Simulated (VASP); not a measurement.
The system is SrBi3.

```
Sr Bi
1.0
     5.05222    0.00000    0.00000
     0.00000    5.05222    0.00000
     0.00000    0.00000    5.05222
Sr Bi
1 3
Direct
  0.00000 0.00000 0.00000
  0.50000 0.50000 0.00000
  0.50000 0.00000 0.50000
  0.00000 0.50000 0.50000
```

The cell is a database's computed one.

| Item | Value |
| --- | --- |
| Program | VASP 6.6.1 |
| Task | relaxation of cell and atoms |
| Functional | LDA |
| Potentials or basis | VASP PAW LDA potentials, release 64 (Sr_sv, Bi_d) |
| Cutoff | 600 eV |
| k mesh | 8 × 8 × 8 |
| Occupations | gaussian, width 0.03 eV |
| Spin | no spin polarisation |

At the start: pressure -3.0 GPa; volume 32.24 Å³/atom.

How do energy, volume and symmetry change on relaxing?

Over 3 steps the energy falls by 21.0 meV/atom and the volume is 30.14 Å³/atom (-6.5 %); space group Pm-3m (No. 221, to 0.05 Å).

The path:
```csv
step,energy change (eV),largest force (eV/Å),pressure (GPa),volume (Å³)
1,0.0000,0.0000,-3.00,128.96
2,-0.0747,0.0000,1.17,118.02
3,-0.0840,0.0000,0.03,120.55
```

Final structure:
```xyz
4
Lattice="4.9399 0.0000 0.0000 0.0000 4.9399 0.0000 0.0000 0.0000 4.9399" Properties=species:S:1:pos:R:3 pbc="T T T"
Sr    0.0000    0.0000    0.0000
Bi    2.4700    2.4700    0.0000
Bi    2.4700    0.0000    2.4700
Bi    0.0000    2.4700    2.4700
```

Timing: the LDA cell relaxation behind this (4 atoms in its input) took 3.4 min of wall time on one MPI rank of Intel Xeon Platinum 8488C (Sapphire Rapids). The command was `mpirun -np 1 vasp_std > vasp.out`. The host was shared with other jobs.
